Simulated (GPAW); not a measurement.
The system is ZrSiS.

```
Zr S Si
1.0
     3.54400    0.00000    0.00000
     0.00000    3.54400    0.00000
     0.00000    0.00000    8.05500
Zr S Si
2 2 2
Direct
  0.50000 0.00000 0.72750
  0.00000 0.50000 0.27250
  0.50000 0.00000 0.37800
  0.00000 0.50000 0.62200
  0.50000 0.50000 0.00000
  0.00000 0.00000 0.00000
```

* Program: GPAW 26.7.0
* Task: relaxation of cell and atoms
* Functional: PBEsol
* Dispersion: D4
* Potentials or basis: PAW data sets generated in the run's folder for this functional
* Cutoff: 600 eV
* Basis: pw
* k mesh: 5 × 5 × 2
* Occupations: fermi-dirac, width 0.05 eV
* Spin: no spin polarisation

At the start: pressure -4.5 GPa; volume 16.86 Å³/atom.

Where does the relaxation end?

Over 7 steps the energy falls by 8.3 meV/atom and the volume is 16.32 Å³/atom (-3.2 %); space group P4/nmm (No. 129, to 0.05 Å).

Step by step:
```tsv
step	energy change (eV)	largest force (eV/Å)	pressure (GPa)	volume (Å³)
1	0.0000	0.2121	-4.47	101.17
2	-0.0105	0.1509	-4.02	100.83
3	-0.0448	0.2519	-0.56	98.38
4	-0.0465	0.2021	-0.45	98.28
5	-0.0497	0.0336	0.09	97.84
6	-0.0497	0.0300	0.06	97.86
7	-0.0499	0.0033	-0.02	97.89
```

Final structure:
```
CELL_PARAMETERS angstrom
3.50324 0.00000 0.00000
0.00000 3.50324 0.00000
0.00000 0.00000 7.97652
ATOMIC_POSITIONS crystal
Zr 0.50000 0.00000 0.72809
Zr 0.00000 0.50000 0.27191
S 0.50000 0.00000 0.38111
S 0.00000 0.50000 0.61889
Si 0.50000 0.50000 0.00000
Si 0.00000 0.00000 0.00000
```

Caveat: the k mesh is coarse (spacing up to 0.39 Å⁻¹), so the values aren't converged; the real-space grid changes only in steps as the cell moves; pairwise dispersion overbinds metals, which lowers pressure and volume.

Time and hardware: the PBEsol+D4 cell relaxation behind this (6 atoms in its input) took 3 min of wall time on one thread of AMD EPYC 7B13 (Zen 3). The host was shared, so the time is rough.
